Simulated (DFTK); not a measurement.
Crystal: YS.

```xyz
2
Lattice="0.0000 2.7437 2.7437 2.7437 0.0000 2.7437 2.7437 2.7437 0.0000" Properties=species:S:1:pos:R:3 pbc="T T T"
Y     2.7437    2.7437    2.7437
S     0.0000    0.0000    0.0000
```

| Quantity | Value |
| --- | --- |
| Program | DFTK 0.8.2 |
| Task | single point |
| Functional | PBE |
| Potentials or basis | dojo.nc.sr.pbe.v0_4_1.standard.upf (PBE) |
| Cutoff | 980 eV |
| k mesh | 8 × 8 × 8 |
| Occupations | fermi-dirac, width 0.05 eV |
| Spin | no spin polarisation |

On this cell: pressure 2.4 GPa; largest force zero by symmetry; band gap on the k mesh none (metal or under the smearing width).

The same run follows on a disturbed copy (atoms moved at random, drawn with an rms of 0.05 Å):

```xyz
2
Lattice="0.0000 2.7437 2.7437 2.7437 0.0000 2.7437 2.7437 2.7437 0.0000" Properties=species:S:1:pos:R:3 pbc="T T T"
Y     2.7196    2.7114    2.7405
S     0.0395   -0.0153    0.0007
```

Question: What does the disturbed cell give?

Answer: The energy (extrapolated to zero smearing) moves by +8.3 meV/atom; pressure 2.6 GPa; largest force 0.498 eV/Å; band gap on the k mesh none (metal or under the smearing width).

Forces on the atoms (eV/Å):
```
Y    0.481  0.125  0.029
S   -0.481 -0.125 -0.029
```

Stress tensor (GPa, compression positive):
```
 2.95 -0.03 -0.01
-0.03  2.39  0.00
-0.01  0.00  2.35
```

Of two timed runs behind this (PBE single point; inputs of 2 atoms), the shorter took 1.7 min of wall time and the longer 20 min, on one thread of Intel Xeon Platinum 8488C (Sapphire Rapids). Launch command: `julia --threads=1 run.jl`. The hosts were shared with other jobs.
